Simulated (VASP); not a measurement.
# LiGaO2 (R-3m) in VASP: reference runs

Reference runs on LiGaO2: the cell as given and a disturbed copy.

Program: VASP 6.6.1. These are calculated values, not measurements. Logs are shortened: lines on timing, memory, paths and dates and some standing lists are left out, and cuts for length are marked.

### Step 1. The structure

It takes space group R-3m (No. 166, trigonal). Conventional cell: a = 2.950 Å, b = 2.950 Å, c = 14.654 Å, α = 90.00°, β = 90.00°, γ = 120.00°. Ga (site symmetry -3m) has 6 O at 2.03 Å as nearest neighbours. O (site symmetry 3m) is surrounded by 3 Ga at 2.03 Å and 3 Li at 2.17 Å. Li (site symmetry -3m) is surrounded by 6 O at 2.17 Å.

Measurements of this composition are mostly on another form, of space group No. 33.

### Step 2. Single point, PBE

INCAR reads:

```
SYSTEM = LiGaO2
PREC = Accurate
ENCUT = 520
EDIFF = 1E-7
ISMEAR = -1
SIGMA = 0.05
LREAL = .False.
LASPH = .True.
NELM = 60
ALGO = Normal
ISIF = 2
LWAVE = .False.
LCHARG = .False.
GGA = PE
NBANDS = 22
```

KPOINTS reads:

```
regular mesh
0
Gamma
  10 10 10
  0 0 0
```

POSCAR reads:

```
LiGaO2
1.0
    1.4752080339      0.8517117555      4.8847005791
   -1.4752080339      0.8517117555      4.8847005791
    0.0000000000     -1.7034235110      4.8847005791
Ga O Li
1 2 1
Direct
    0.5000000000      0.5000000000      0.5000000000
    0.2414770000      0.2414770000      0.2414770000
    0.7585230000      0.7585230000      0.7585230000
    0.0000000000      0.0000000000      0.0000000000
```

Potentials or basis: VASP PAW PBE potentials, release 64 (Ga_d, O, Li_sv).

On the command line:

```
$ cat potpaw_PBE.64/Ga_d/POTCAR potpaw_PBE.64/O/POTCAR potpaw_PBE.64/Li_sv/POTCAR > POTCAR
$ mpirun -np 1 vasp_std > vasp.out
```

OUTCAR:

```text
SYSTEM = LiGaO2
   PREC = Accurate
   ENCUT = 520
   EDIFF = 1E-7
   ISMEAR = -1
   LREAL = .False.
   LASPH = .True.
   NELM = 60
   ISIF = 2
   GGA = PE

 ion  position               nearest neighbor table
   1  0.500  0.500  0.500-   2 2.03   2 2.03   3 2.03   3 2.03   2 2.03   3 2.03
   2  0.241  0.241  0.241-   1 2.03   1 2.03   1 2.03   4 2.17   4 2.17   4 2.17
   3  0.759  0.759  0.759-   1 2.03   1 2.03   1 2.03   4 2.17   4 2.17   4 2.17
   4  0.000  0.000  0.000-   3 2.17   3 2.17   2 2.17   2 2.17   3 2.17   2 2.17

  LATTYP: Found a trigonal (rhomboedric) cell.
 ALAT       =     5.1731954733
 COS(alpha) =     0.8373632243

  Lattice vectors:

 A1 = (   1.4752080339,   0.8517117555,   4.8847005791)
 A2 = (  -1.4752080339,   0.8517117555,   4.8847005791)
 A3 = (   0.0000000000,  -1.7034235110,   4.8847005791)

Analysis of symmetry for initial positions (statically):
=====================================================================
 Subroutine PRICEL returns:
 Original cell was already a primitive cell.

 Routine SETGRP: Setting up the symmetry group for a
 trigonal (rhombohedral) supercell.

 Subroutine GETGRP returns: Found 12 space group operations
 (whereof 12 operations were pure point group operations)
 out of a pool of 12 trial point group operations.

The static configuration has the point symmetry D_3d.

Analysis of symmetry for dynamics (positions and initial velocities):
=====================================================================
 Subroutine PRICEL returns:
 Original cell was already a primitive cell.

 Routine SETGRP: Setting up the symmetry group for a
 trigonal (rhombohedral) supercell.

 Subroutine GETGRP returns: Found 12 space group operations
 (whereof 12 operations were pure point group operations)
 out of a pool of 12 trial point group operations.

The dynamic configuration has the point symmetry D_3d.

 Subroutine INISYM returns: Found 12 space group operations
 (whereof 12 operations are pure point group operations),
 and found     1 'primitive' translations

----------------------------------------------------------------------------------------

                                     Primitive cell

  volume of cell :      36.8244

  direct lattice vectors                    reciprocal lattice vectors
     1.475208034  0.851711756  4.884700579     0.338935247  0.195684356  0.068240280
    -1.475208034  0.851711756  4.884700579    -0.338935247  0.195684356  0.068240280
     0.000000000 -1.703423511  4.884700579     0.000000000 -0.391368713  0.068240280

  length of vectors
     5.173195473  5.173195473  5.173195473     0.397273464  0.397273464  0.397273464

  position of ions in fractional coordinates (direct lattice)
     0.500000000  0.500000000  0.500000000
     0.241477000  0.241477000  0.241477000
     0.758523000  0.758523000  0.758523000
     0.000000000  0.000000000  0.000000000

  ion indices of the primitive-cell ions
   primitive index   ion index
                 1           1
                 2           2
                 3           3
                 4           4

----------------------------------------------------------------------------------------

 KPOINTS: regular mesh

Automatic generation of k-mesh.
 Grid dimensions read from file:
 generate k-points for:   10   10   10

 Generating k-lattice:

  Cartesian coordinates                     Fractional coordinates (reciprocal lattice)
     0.033893525  0.019568436  0.006824028     0.100000000 -0.000000000  0.000000000
    -0.033893525  0.019568436  0.006824028    -0.000000000  0.100000000  0.000000000
     0.000000000 -0.039136871  0.006824028     0.000000000  0.000000000  0.100000000

  Length of vectors
     0.039727346  0.039727346  0.039727346

  Shift w.r.t. Gamma in fractional coordinates (k-lattice)
     0.000000000  0.000000000  0.000000000

 Subroutine IBZKPT returns following result:
 ===========================================

 Found    116 irreducible k-points:

 Following reciprocal coordinates:
            Coordinates               Weight
  0.000000  0.000000  0.000000      1.000000
  0.100000  0.000000 -0.000000      6.000000
  0.200000  0.000000 -0.000000      6.000000
  0.300000 -0.000000 -0.000000      6.000000
  0.400000 -0.000000 -0.000000      6.000000
  0.500000 -0.000000 -0.000000      3.000000
[... 16 lines left out ...]
  0.300000  0.300000 -0.000000      6.000000
  0.400000  0.300000 -0.000000     12.000000
 [... further k-points ...]
   k-points           NKPTS =    116   k-points in BZ     NKDIM =    116   number of bands    NBANDS=     22
   number of dos      NEDOS =    301   number of ions     NIONS =      4
   total plane-waves  NPLWV =  64000
   dimension x,y,z NGX =    40 NGY =   40 NGZ =   40
   dimension x,y,z NGXF=    80 NGYF=   80 NGZF=   80
   ions per type =               1   2   1
   NGX,Y,Z   is equivalent  to a cutoff of  12.85, 12.85, 12.85 a.u.
   NGXF,Y,Z  is equivalent  to a cutoff of  25.71, 25.71, 25.71 a.u.
 SYSTEM =  LiGaO2
   PREC   = accura    normal or accurate (medium, high low for compatibility)
   ISTART =      0    job   : 0-new  1-cont  2-samecut
   ICHARG =      2    charge: 1-file 2-atom 10-const
   ISPIN  =      1    spin polarized calculation?
   LNONCOLLINEAR =      F non collinear calculations
   LSORBIT =      F    spin-orbit coupling
   LASPH  =      T    aspherical Exc in radial PAW
   ENCUT  =  520.0 eV  38.22 Ry    6.18 a.u.   9.62  9.62  9.62*2*pi/ulx,y,z
   NELM   =     60;   NELMIN=  2; NELMDL= -5     # of ELM steps
   EDIFF  = 0.1E-06   stopping-criterion for ELM
   LREAL  =      F    real-space projection
   EDIFFG = 0.1E-05   stopping-criterion for IOM
   NSW    =      0    number of steps for IOM
   IBRION =     -1    ionic relax: 0-MD 1-quasi-New 2-CG
   NFREE  =      0    steps in history (QN), initial steepest desc. (CG)
   ISIF   =      2    stress and relaxation
   ISYM   =      2    0-nonsym 1-usesym 2-fastsym
   POTIM  = 0.5000    time-step for ionic-motion
   TEBEG  =    0.0;   TEEND  =   0.0 temperature during run
   PSTRESS=    0.0 pullay stress
   NELECT =      28.0000    total number of electrons
   NUPDOWN=      -1.0000    fix difference up-down
   EMIN   =  10.00;   EMAX   =-10.00  energy-range for DOS
   EFERMI =   0.00;   METHOD = LEGACY
   ISMEAR =    -1;   SIGMA  =   0.05  broadening in eV -4-tet -1-fermi 0-gaus
   EFERMI_NEDOS =   21; number of points for ismear=-14 and -15
   IALGO  =     38    algorithm
   IMIX   =      4    mixing-type and parameters
     AMIX     =   0.40;   BMIX     =  1.00
     AMIX_MAG =   1.60;   BMIX_MAG =  1.00
  volume/ion in A,a.u.               =       9.21        62.13
  Fermi-wavevector in a.u.,A,eV,Ry     =   1.494224  2.823675 30.377814  2.232706
  Thomas-Fermi vector in A             =   2.606524
   LORBIT       =      0    0 simple, 1 ext, 2 COOP (PROOUT), +10 PAW based schemes
   GGA     = PE    functional components
   LHFCALC =     F    Hartree Fock is set to
   AEXX    =    0.0000 exact exchange contribution
   IVDW    =     0    specifies the selected vdW correction
   LEPSILON=     F    determine dielectric tensor
   LRPA    =     F    only Hartree local field effects (RPA)
 non-spin polarized calculation
  energy-cutoff  :      520.00
  volume of cell :       36.82
 maximum number of plane-waves:      1029
   NGX = 19   NGY = 19   NGZ = 19

 number of electron      27.9999991 magnetization

 Free energy of the ion-electron system (eV)
  ---------------------------------------------------
  ext. energy  EPLUGINS =         0.00000000
  ---------------------------------------------------
  free energy    TOTEN  =       -22.56406381 eV

  energy without entropy =      -22.56406381  energy(sigma->0) =      -22.56406381

 E-fermi :   4.5052     XC(G=0): -11.3626

 val. band max:        3.3278903263   @ k =  -0.2000   0.2000   0.0000
 cond. band min:       7.0721459055   @ k =   0.0000   0.0000   0.0000
 fundamental gap:      3.7442555792
 Fermi energy:         4.5052372818

 k-point     1 :       0.0000    0.0000    0.0000
  band No.  band energies     occupation
      1     -39.5821      2.00000
      2     -14.7564      2.00000
      3     -12.9911      2.00000
      4      -9.1003      2.00000
      5      -9.1003      2.00000
      6      -9.0506      2.00000
[... 14 lines left out ...]
     21      22.1635      0.00000
     22      22.2754      0.00000

 k-point     2 :       0.1000    0.0000   -0.0000
  band No.  band energies     occupation
      1     -39.5800      2.00000
      2     -14.6429      2.00000
      3     -12.9973      2.00000
      4      -9.0761      2.00000
      5      -9.0557      2.00000
      6      -9.0276      2.00000
[... 14 lines left out ...]
     21      21.2594      0.00000
     22      21.5393      0.00000

 k-point     3 :       0.2000    0.0000   -0.0000
  band No.  band energies     occupation
      1     -39.5747      2.00000
      2     -14.3272      2.00000
      3     -13.0154      2.00000
      4      -9.0238      2.00000
      5      -9.0215      2.00000
      6      -8.9529      2.00000
[... 14 lines left out ...]
     21      19.7989      0.00000
     22      20.3460      0.00000
[... 476 lines left out ...]
 k-point    23 :       0.3000    0.3000   -0.0000
  band No.  band energies     occupation
      1     -39.5681      2.00000
      2     -13.8659      2.00000
      3     -13.0711      2.00000
      4      -9.0380      2.00000
      5      -8.9870      2.00000
      6      -8.8899      2.00000
[... 14 lines left out ...]
     21      18.2464      0.00000
     22      19.6792      0.00000

 k-point    24 :       0.4000    0.3000   -0.0000
  band No.  band energies     occupation
      1     -39.5644      2.00000
      2     -13.5912      2.00000
      3     -13.0907      2.00000
      4      -9.0400      2.00000
      5      -8.9615      2.00000
      6      -8.8707      2.00000
[... 14 lines left out ...]
     21      17.7199      0.00000
     22      19.2586      0.00000

 [... further k-points ...]

------------------------ aborting loop because EDIFF is reached ----------------------------------------

  FORCE on cell =-STRESS in cart. coord.  units (eV):
  Direction    XX          YY          ZZ          XY          YZ          ZX
  --------------------------------------------------------------------------------------
  -------------------------------------------------------------------------------------
  Total        0.0382811      0.0382811     -0.0113784      0.0000000      0.0000000      0.0000000
  in kB        1.6655578      1.6655578     -0.4950598      0.0000000      0.0000000      0.0000000
  external PRESSURE =       0.9453519 kB  Pullay stress =       0.0000000 kB

 VOLUME and BASIS-vectors are now :
 -----------------------------------------------------------------------------
  energy-cutoff  :      520.00
  volume of cell :       36.82
      direct lattice vectors                 reciprocal lattice vectors
     1.475208034  0.851711756  4.884700579     0.338935247  0.195684356  0.068240280
    -1.475208034  0.851711756  4.884700579    -0.338935247  0.195684356  0.068240280
     0.000000000 -1.703423511  4.884700579     0.000000000 -0.391368713  0.068240280

 POSITION                                       TOTAL-FORCE (eV/Angst)
 -----------------------------------------------------------------------------------
      0.00000      0.00000      7.32705        -0.000000      0.000000     -0.000000
      0.00000      0.00000      3.53863         0.000000      0.000000      0.075826
      0.00000      0.00000     11.11547         0.000000     -0.000000     -0.075826
      0.00000      0.00000      0.00000         0.000000      0.000000     -0.000000
 -----------------------------------------------------------------------------------
    total drift:                                0.000000      0.000000      0.000000

  FREE ENERGIE OF THE ION-ELECTRON SYSTEM (eV)
  ---------------------------------------------------
  free  energy   TOTEN  =       -22.5640638061 eV

  energy  without entropy=      -22.5640638061  energy(sigma->0) =      -22.56406381
```

It took 2.4 min on 1 thread of Intel Xeon Platinum 8559C (Emerald Rapids), shared host; peak memory 0.28 GiB.

Results:

```
Free energy            : -22.5641 eV
Largest force          : 0.076 eV/Å
Band gap on the k mesh : 3.74 eV, indirect (least direct gap 3.93 eV)
```

Forces on the atoms (eV/Å):
```
Ga   0.000  0.000  0.000
O    0.000  0.000  0.076
O    0.000  0.000 -0.076
Li   0.000  0.000  0.000
```

Caveat: the cutoff is under 1.25 times the usual one of these potentials, so pressure, stress and relaxed cells hold a basis-set (Pulay) error. A k mesh can miss the band edges.

### Step 3. Single point, PBE (atoms moved at random, drawn with an rms of 0.05 Å)

INCAR reads:

```
SYSTEM = LiGaO2
PREC = Accurate
ENCUT = 520
EDIFF = 1E-7
ISMEAR = -1
SIGMA = 0.05
LREAL = .FALSE.
LASPH = .TRUE.
NELM = 60
ALGO = Normal
ISIF = 2
LWAVE = .FALSE.
LCHARG = .FALSE.
GGA = PE
NBANDS = 22
```

KPOINTS reads:

```
regular mesh
0
G
  10 10 10
  0 0 0
```

POSCAR reads:

```
LiGaO2
1.0
    1.4752080339      0.8517117555      4.8847005791
   -1.4752080339      0.8517117555      4.8847005791
    0.0000000000     -1.7034235110      4.8847005791
Ga O Li
1 2 1
Direct
    0.5024150000      0.5111290000      0.4878270000
    0.2361510000      0.2463710000      0.2405440000
    0.7612590000      0.7533300000      0.7612820000
    0.0069610000     -0.0088630000      0.0014660000
```

Potentials or basis: VASP PAW PBE potentials, release 64 (Ga_d, O, Li_sv).

On the command line:

```
$ cat potpaw_PBE.64/Ga_d/POTCAR potpaw_PBE.64/O/POTCAR potpaw_PBE.64/Li_sv/POTCAR > POTCAR
$ mpirun -np 1 vasp_std > vasp.out
```

OUTCAR:

```text
SYSTEM = LiGaO2
   PREC = Accurate
   ENCUT = 520
   EDIFF = 1E-7
   ISMEAR = -1
   LREAL = .FALSE.
   LASPH = .TRUE.
   NELM = 60
   ISIF = 2
   GGA = PE

 ion  position               nearest neighbor table
   1  0.502  0.511  0.488-   3 2.00   2 2.00   2 2.01   3 2.03   2 2.04   3 2.06
   2  0.236  0.246  0.241-   1 2.00   1 2.01   1 2.04   4 2.15   4 2.18   4 2.20
   3  0.761  0.753  0.761-   1 2.00   1 2.03   1 2.06   4 2.16   4 2.18   4 2.18
   4  0.007  0.991  0.001-   2 2.15   3 2.16   3 2.18   2 2.18   3 2.18   2 2.20

  LATTYP: Found a trigonal (rhomboedric) cell.
 ALAT       =     5.1731954733
 COS(alpha) =     0.8373632243

  Lattice vectors:

 A1 = (   1.4752080339,   0.8517117555,   4.8847005791)
 A2 = (  -1.4752080339,   0.8517117555,   4.8847005791)
 A3 = (   0.0000000000,  -1.7034235110,   4.8847005791)

Analysis of symmetry for initial positions (statically):
=====================================================================
 Subroutine PRICEL returns:
 Original cell was already a primitive cell.

 Routine SETGRP: Setting up the symmetry group for a
 trigonal (rhombohedral) supercell.

 Subroutine GETGRP returns: Found  1 space group operations
 (whereof  1 operations were pure point group operations)
 out of a pool of 12 trial point group operations.

The static configuration has the point symmetry C_1 .

Analysis of symmetry for dynamics (positions and initial velocities):
=====================================================================
 Subroutine PRICEL returns:
 Original cell was already a primitive cell.

 Routine SETGRP: Setting up the symmetry group for a
 trigonal (rhombohedral) supercell.

 Subroutine GETGRP returns: Found  1 space group operations
 (whereof  1 operations were pure point group operations)
 out of a pool of 12 trial point group operations.

The dynamic configuration has the point symmetry C_1 .
[... 119 lines left out ...]
   EFERMI_NEDOS =   21; number of points for ismear=-14 and -15
   IALGO  =     38    algorithm
   IMIX   =      4    mixing-type and parameters
     AMIX     =   0.40;   BMIX     =  1.00
     AMIX_MAG =   1.60;   BMIX_MAG =  1.00
  volume/ion in A,a.u.               =       9.21        62.13
  Fermi-wavevector in a.u.,A,eV,Ry     =   1.494224  2.823675 30.377814  2.232706
  Thomas-Fermi vector in A             =   2.606524
   LORBIT       =      0    0 simple, 1 ext, 2 COOP (PROOUT), +10 PAW based schemes
   GGA     = PE    functional components
   LHFCALC =     F    Hartree Fock is set to
   AEXX    =    0.0000 exact exchange contribution
   IVDW    =     0    specifies the selected vdW correction
   LEPSILON=     F    determine dielectric tensor
   LRPA    =     F    only Hartree local field effects (RPA)
 non-spin polarized calculation
  energy-cutoff  :      520.00
  volume of cell :       36.82
 maximum number of plane-waves:      1029
   NGX = 19   NGY = 19   NGZ = 19

 number of electron      27.9999993 magnetization

 Free energy of the ion-electron system (eV)
  ---------------------------------------------------
  ext. energy  EPLUGINS =         0.00000000
  ---------------------------------------------------
  free energy    TOTEN  =       -22.55556345 eV

  energy without entropy =      -22.55556345  energy(sigma->0) =      -22.55556345

 E-fermi :   4.5209     XC(G=0): -11.3592

 val. band max:        3.3430067190   @ k =   0.2000   0.0000  -0.2000
 cond. band min:       7.0873479201   @ k =   0.0000   0.0000   0.0000
 fundamental gap:      3.7443412012
 Fermi energy:         4.5208819070

 k-point     1 :       0.0000    0.0000    0.0000
  band No.  band energies     occupation
      1     -39.5967      2.00000
      2     -14.7731      2.00000
      3     -12.9916      2.00000
      4      -9.0907      2.00000
      5      -9.0868      2.00000
      6      -9.0382      2.00000
[... 589 lines left out ...]
     21      20.2491      0.00000
     22      20.2614      0.00000

 [... further k-points ...]

------------------------ aborting loop because EDIFF is reached ----------------------------------------

  FORCE on cell =-STRESS in cart. coord.  units (eV):
  Direction    XX          YY          ZZ          XY          YZ          ZX
  --------------------------------------------------------------------------------------
  -------------------------------------------------------------------------------------
  Total        0.1242383      0.1146802      0.1225277     -0.0156137     -0.0497686      0.1261289
  in kB        5.4054375      4.9895770      5.3310126     -0.6793295     -2.1653641      5.4876958
  external PRESSURE =       5.2420091 kB  Pullay stress =       0.0000000 kB

 VOLUME and BASIS-vectors are now :
 -----------------------------------------------------------------------------
  energy-cutoff  :      520.00
  volume of cell :       36.82
      direct lattice vectors                 reciprocal lattice vectors
     1.475208034  0.851711756  4.884700579     0.338935247  0.195684356  0.068240280
    -1.475208034  0.851711756  4.884700579    -0.338935247  0.195684356  0.068240280
     0.000000000 -1.703423511  4.884700579     0.000000000 -0.391368713  0.068240280

 POSITION                                       TOTAL-FORCE (eV/Angst)
 -----------------------------------------------------------------------------------
     -0.01285      0.03227      7.33375         0.076606     -0.272388     -0.200177
     -0.01508      0.00122      3.53196         0.046350      0.099351      0.231115
      0.01170     -0.00679     11.11695        -0.098621      0.155555     -0.094496
     -1.45186      0.84759      4.88257        -0.024335      0.017482      0.063558
 -----------------------------------------------------------------------------------
    total drift:                               -0.000015     -0.000007      0.000025

  FREE ENERGIE OF THE ION-ELECTRON SYSTEM (eV)
  ---------------------------------------------------
  free  energy   TOTEN  =       -22.5555634500 eV

  energy  without entropy=      -22.5555634500  energy(sigma->0) =      -22.55556345
```

Run time: 8.8 min. Hardware: 1 thread of Intel Xeon Platinum 8559C (Emerald Rapids), shared host; peak memory 0.53 GiB.

What came out:

* Free energy: -22.5556 eV
* Largest force: 0.347 eV/Å
* Band gap on the k mesh: 3.74 eV, indirect (least direct gap 3.90 eV)

Forces in eV/Å, atoms in the order of the input:
```
Ga   0.077 -0.272 -0.200
O    0.046  0.099  0.231
O   -0.099  0.156 -0.094
Li  -0.024  0.017  0.064
```

Caveat: the cutoff is under 1.25 times the usual one of these potentials, so pressure, stress and relaxed cells hold a basis-set (Pulay) error.
